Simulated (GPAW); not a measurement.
MnI2:

```
I Mn
1.0
     4.16000    0.00000    0.00000
    -2.08000    3.60267    0.00000
     0.00000    0.00000    6.82000
I Mn
2 1
Direct
  0.66667 0.33333 0.75000
  0.33333 0.66667 0.25000
  0.00000 0.00000 0.00000
```

Base run:

| Item | Value |
| --- | --- |
| Program | GPAW 26.7.0 |
| Functional | PBEsol |
| Potentials or basis | PAW data sets generated in the run's folder for this functional |
| Cutoff | 600 eV |
| Basis | pw |
| k mesh | 6 × 6 × 3 |
| Occupations | fermi-dirac, width 0.05 eV |
| Spin | collinear spin, ferromagnetic start |
| Starting moments | [0.0, 0.0, 4.0] μB |
| Hubbard terms | Mn d U = 6 eV |

Its results: band gap on the k mesh 2.95 eV, indirect (least direct gap 3.17 eV); pressure -0.3 GPa; net moment 5.00 μB per cell; site moments I +0.02; Mn +4.58 μB; largest force 0.174 eV/Å.

Question: The run is repeated on the same cell with these changes: hubbard terms from Mn d U = 6 eV to none. What comes out?

Answer: Band gap on the k mesh 1.12 eV, indirect (least direct gap 1.23 eV); pressure -2.4 GPa; net moment 5.00 μB per cell; site moments I +0.08; Mn +4.28 μB; largest force 0.515 eV/Å.

The U term pushes filled and empty states of the shell apart.

Caveats: spin-orbit coupling is left out, which moves the levels of the heavy elements; the cell's inner coordinates are idealised or old, which leaves forces on the atoms; this functional lacks dispersion, which binds the layers, so the pressure and a relaxed spacing across them are unreliable.

Wall-clock times with 3 atoms in the input: PBEsol band structure, 3.9 min; PBEsol+U band structure, 3.9 min. They ran on one thread of Arm Neoverse V1. Each time covers all that its run computed. The hosts were shared with other jobs.
